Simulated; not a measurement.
**Field gradients of Ti₆Ge₅ from run to run**

Cell of run 1: a measured structure from the Crystallography Open Database (COD).

```cif
data_Ti6Ge5
_symmetry_space_group_name_H-M 'Ibam'
_symmetry_Int_Tables_number 72
_cell_length_a 7.9540
_cell_length_b 16.9150
_cell_length_c 5.2330
_cell_angle_alpha 90.000
_cell_angle_beta 90.000
_cell_angle_gamma 90.000
loop_
_atom_site_label
_atom_site_type_symbol
_atom_site_symmetry_multiplicity
_atom_site_Wyckoff_symbol
_atom_site_fract_x
_atom_site_fract_y
_atom_site_fract_z
Ti1 Ti 8 j 0.1149 0.1413 0.0000
Ti5 Ti 8 j 0.2424 0.4375 0.0000
Ti9 Ti 8 g 0.5000 0.8086 0.2500
Ge13 Ge 8 j 0.2993 0.2890 0.0000
Ge17 Ge 8 j 0.4041 0.0679 0.0000
Ge21 Ge 4 a 0.0000 0.0000 0.7500
```

One atom of each set is listed; the run and its k-mesh use a cell of 22 atoms with edges of 9.71, 9.71, 9.71 Å.

Relaxed positions (PBE, cell held):

Ti1 (0.1126, 0.1417, 0.0000)
Ti5 (0.2423, 0.4369, 0.0000)
Ti9 (0.5000, 0.8085, 0.2500)
Ge13 (0.2992, 0.2889, 0.0000)
Ge17 (0.4025, 0.0679, 0.0000)
Ge21 (0.0000, 0.0000, 0.7500)

All runs are DFT with the program (plane waves and PAW, scalar-relativistic unless spin–orbit coupling is named, Γ-centred meshes, Fermi–Dirac smearing where given) in this cell.

Run 1: PBE, atoms as given; 420 eV, 8×8×8 k-points, smearing 0.02 eV.
Run 2: PBE, atoms relaxed; 420 eV, 8×8×8 k-points, smearing 0.05 eV.
Run 3: r2SCAN, at the relaxed atoms; 500 eV, 8×8×8 k-points, smearing 0.05 eV.
Run 4: LDA, at the relaxed atoms; 420 eV, 8×8×8 k-points, smearing 0.05 eV.
Run 5: PBEsol, at the relaxed atoms; 420 eV, 8×8×8 k-points, smearing 0.05 eV.

```tsv
run	Ti5 V_zz (η)	Ti9 V_zz (η)	Ge13 V_zz (η)	Ge17 V_zz (η)	Ge21 V_zz (η)
1	-2.40 (0.69)	-3.03 (0.85)	-11.11 (0.55)	-11.21 (0.18)	-10.04 (0.89)
2	-2.44 (0.67)	-2.99 (0.92)	-11.17 (0.58)	-11.11 (0.13)	-9.92 (0.92)
3	-2.40 (0.66)	-3.01 (0.91)	-11.71 (0.59)	-11.56 (0.12)	-10.54 (0.95)
4	-2.48 (0.65)	-2.99 (0.93)	-11.20 (0.58)	-11.21 (0.12)	-10.07 (0.91)
5	?	?	?	?	?
```

V_zz in 10²¹ V/m²; 5 of the 6 sets of like atoms are followed.

**Question.** Estimate the row of run 5.

**Answer.** Ti5: -2.40 (0.65); Ti9: -2.91 (0.93); Ge13: -11.11 (0.58); Ge17: -11.06 (0.13); Ge21: -9.89 (0.90). It lies nearest to run 2, from whose tensors on these sites it differs by 0.11 at most (largest principal value of the difference, on Ge21). Taken one at a time, the functional (between the two that differ most) moves the tensors on these sites by up to 0.91 (largest principal value of the change, on Ge21), the positions of the atoms (as given or relaxed) by 0.37 (Ge17).

In runs 1, 2, 3, 4, 5 there is no gap above 0.1 eV, so the gradients can move by 10 % or more with the k-mesh. The cell isn't the equilibrium one in run 4 (calculated pressure -8 GPa), and the entry's cell may itself be off.

Timing: 5 timed runs behind this (inputs of 22 atoms) took 2.7 to 6.7 min of wall time each (median 2.8 min), on 4 threads of Arm Neoverse V1. Launch command: `dft run input.yaml --threads 4 --pin off --max-ram 8192MiB --backend cpu --events-out ev --progress --plain --runs-dir out`. The hosts were shared, and the program was a development build.
